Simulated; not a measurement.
# LaNiC2: single point with PBE

The system is LaNiC2.

```
CELL_PARAMETERS angstrom
3.99680 0.00000 0.00000
0.00000 2.26940 3.05973
0.00000 -2.26940 3.05973
ATOMIC_POSITIONS crystal
La 0.00000 0.00054 0.00054
Ni 0.50000 0.61158 0.61158
C 0.50000 0.15180 0.45108
C 0.50000 0.45108 0.15180
```

The cell is a database's computed one.

```
Program             : unnamed code
Task                : single point
Functional          : PBE
Potentials or basis : built-in PAW
Cutoff              : 420 eV (not typed: the program's choice for these potentials)
k mesh              : 7 × 7 × 7
Occupations         : gaussian, width 0.02 eV
Spin                : collinear spin, ferromagnetic start
Starting moments    : [0.0, 1.0, 0.0, 0.0] μB
```

```yaml
Pressure: 1.5 GPa
Largest_force: 0.114 eV/Å
Band_gap_on_the_k_mesh: none (metal or under the smearing width)
Net_moment: 0.03 μB per cell
Absolute_moment: 0.03 μB per cell
```

Forces in eV/Å, atoms in the order of the input:
```
La   0.000  0.000 -0.004
Ni   0.000  0.000  0.030
C    0.000 -0.113 -0.013
C    0.000  0.113 -0.013
```

Stress tensor (GPa, compression positive):
```
0.65 0.00 0.00
0.00 2.59 0.00
0.00 0.00 1.32
```

Levels at points of the mesh, in eV from the Fermi level:
Spin up:
```tsv
k point	band 16	band 17	band 18	band 19	band 20	band 21
(0.00, 0.00, 0.00)	-2.29	-1.72	-1.03	0.30	0.46	0.85
```
Spin down:
```csv
k point,band 14,band 15,band 16,band 17,band 18,band 19,band 20,band 21,band 22,band 23
"(0.00, 0.00, 0.00)",-3.26,-2.61,-2.28,-1.71,-1.03,0.31,0.46,0.86,1.96,2.34
```

Wall time 19 s on 2 threads of Intel(R) Xeon(R) Platinum 8259CL CPU @ 2.50GHz (Skylake/Cascade Lake), with other jobs on the host, peak memory 0.54 GiB.

Caveat: the starting moments weren't kept. Spin-orbit coupling is left out, which matters for the levels of La.
